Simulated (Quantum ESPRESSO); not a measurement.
A run of Quantum ESPRESSO 7.5 is set up as follows.

Contents of pw.in:

```
&CONTROL
  calculation = 'scf'
  prefix = 'pwscf'
  outdir = './tmp'
  pseudo_dir = './pseudo'
  tprnfor = .true.
  tstress = .true.
  disk_io = 'nowf'
/
&SYSTEM
  ibrav = 0
  nat = 3
  ntyp = 2
  ecutwfc = 45
  ecutrho = 360
  nbnd = 27
  occupations = 'smearing'
  smearing = 'fd'
  degauss = 0.00367493
/
&ELECTRONS
  conv_thr = 6d-10
  electron_maxstep = 120
  mixing_beta = 0.3
/
ATOMIC_SPECIES
Mo    95.9500 mo_pbesol_v1.uspp.F.UPF
C     12.0110 c_pbesol_v1.2.uspp.F.UPF
CELL_PARAMETERS bohr
   5.7750969593    0.0000000000    0.0000000000
  -2.8875484796    5.0013806760    0.0000000000
   0.0000000000    0.0000000000    8.7663579505
ATOMIC_POSITIONS bohr
Mo     2.8875484799    1.6671268918    6.5767984884
Mo    -0.0000000003    3.3342537842    2.1895594621
C      0.0000000000    0.0000000000    4.3831789752
K_POINTS automatic
10 10 6 0 0 0
HUBBARD {ortho-atomic}
U Mo-4d 3.0
```

Potentials or basis: GBRV 1.5 PBEsol.

The run is started by

```bash
$ OMP_NUM_THREADS=1 mpirun -n 2 pw.x -nk 2 -in pw.in > pw.out
```

Problem. Predict the band gap on the k mesh.

Solution. None (metal or under the smearing width).

Problem. What does it give for the pressure?

Solution. -6.2 GPa.

Stress tensor (GPa, compression positive):
```
-6.67  0.00  0.00
 0.00 -6.67  0.00
 0.00  0.00 -5.23
```

Caveat: U without spin polarisation on a metal has little footing; the U is typed as a test and isn't derived for this compound.

The PBEsol+U single point behind this (3 atoms in its input) needed 58 s of wall time on 2 MPI ranks of Intel Xeon at 2.5 GHz (Skylake/Cascade Lake). The host was shared, so the time is rough.
